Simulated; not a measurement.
A relaxation computed with an electronic-structure code, from input to last step.

```yaml
crystal:
  lattice:
    - [4.5574970258, 2.6312721347, 0.9999277355]
    - [-4.5574970258, 2.6312721347, 0.9999277355]
    - [0.0, -5.2625442694, 0.9999277354]
  atoms:
    - { symbol: Ni, position: [0.0056300742, 0.2712042488, 0.0056300742] }
    - { symbol: Ni, position: [0.0056300742, 0.0056300742, 0.2712042488] }
    - { symbol: Ni, position: [0.2712042488, 0.0056300742, 0.0056300742] }
    - { symbol: S, position: [0.7232685284, 0.3841985457, 0.7232685284] }
    - { symbol: S, position: [0.7232685284, 0.7232685284, 0.3841985457] }
    - { symbol: S, position: [0.3841985457, 0.7232685284, 0.7232685284] }
basis:
  ecutwfc: 420
kpoints:
  mp_grid: { grid: [12, 12, 12] }
hamiltonian:
  xc: pbesol
scf:
  occupations: { method: gaussian, width: 0.1 }
output:
  forces: true
  stress: true
  eigenvalues: true
relax:
  adjacent_minimum: "off"
  f_tol: 0.01
  max_steps: 30
  cell: { stress_tol: 0.1, fix: [volume] }
```

```bash
dft run input.yaml --threads 2 --pin off --max-ram 5120MiB --backend cpu --events-out ev --progress --plain --runs-dir out
```

Method: DFT PBEsol, scalar-relativistic, plane waves, PAW.

The volume is held at 0.91 times that of the relaxed cell.

Of 4 frames 3 are shown, positions in Å and forces in eV/Å; the SCF threshold varies from step to step. Steps run on the plane waves of an earlier cell, with a Pulay correction in the pressure. The basis is chosen afresh for the last frame, the zero of the energies, and at times for earlier ones too; energy and pressure step there, also at an unchanged geometry. Spin polarisation was left out; whether the Ni atoms would carry moments isn't shown by this run.

```xyz
6
Lattice="4.5575 2.6313 0.9999 -4.5575 2.6313 0.9999 0.0000 -5.2625 0.9999" Properties=species:S:1:pos:R:3:forces:R:3 pbc="T T T" step=1 free_energy_over_end_meV_per_atom=0.38 pressure_GPa=17.73
Ni   -1.2104    0.6988    0.2824   -0.0807    0.0466    0.0934
Ni    0.0000   -1.3976    0.2824    0.0000   -0.0932    0.0934
Ni    1.2104    0.6988    0.2824    0.0807    0.0466    0.0934
S     1.5453   -0.8922    1.8306    0.1055   -0.0609   -0.0934
S     0.0000    1.7844    1.8306    0.0000    0.1218   -0.0934
S    -1.5453   -0.8922    1.8306   -0.1055   -0.0609   -0.0934
6
Lattice="4.5581 2.6316 0.9997 -4.5581 2.6316 0.9997 0.0000 -5.2632 0.9997" Properties=species:S:1:pos:R:3:forces:R:3 pbc="T T T" step=2 free_energy_over_end_meV_per_atom=0.13 pressure_GPa=17.59
Ni   -1.2111    0.6992    0.2837   -0.0430    0.0248    0.0620
Ni    0.0000   -1.3985    0.2837    0.0000   -0.0497    0.0620
Ni    1.2111    0.6992    0.2837    0.0430    0.0248    0.0620
S     1.5480   -0.8937    1.8288    0.0458   -0.0264   -0.0620
S     0.0000    1.7875    1.8288    0.0000    0.0528   -0.0620
S    -1.5480   -0.8937    1.8288   -0.0458   -0.0264   -0.0620
6
Lattice="4.5572 2.6311 1.0001 -4.5572 2.6311 1.0001 0.0000 -5.2622 1.0001" Properties=species:S:1:pos:R:3:forces:R:3 pbc="T T T" step=4 free_energy_over_end_meV_per_atom=0.00 pressure_GPa=17.43
Ni   -1.2121    0.6998    0.2862    0.0045   -0.0026    0.0093
Ni    0.0000   -1.3996    0.2862    0.0000    0.0051    0.0093
Ni    1.2121    0.6998    0.2862   -0.0045   -0.0026    0.0093
S     1.5493   -0.8945    1.8271   -0.0049    0.0028   -0.0093
S     0.0000    1.7890    1.8271    0.0000   -0.0056   -0.0093
S    -1.5493   -0.8945    1.8271    0.0049    0.0028   -0.0093
```

Time: 58 s on 2 threads of Intel(R) Xeon(R) 6975P-C (Granite Rapids), on a shared host, peak memory 0.75 GiB.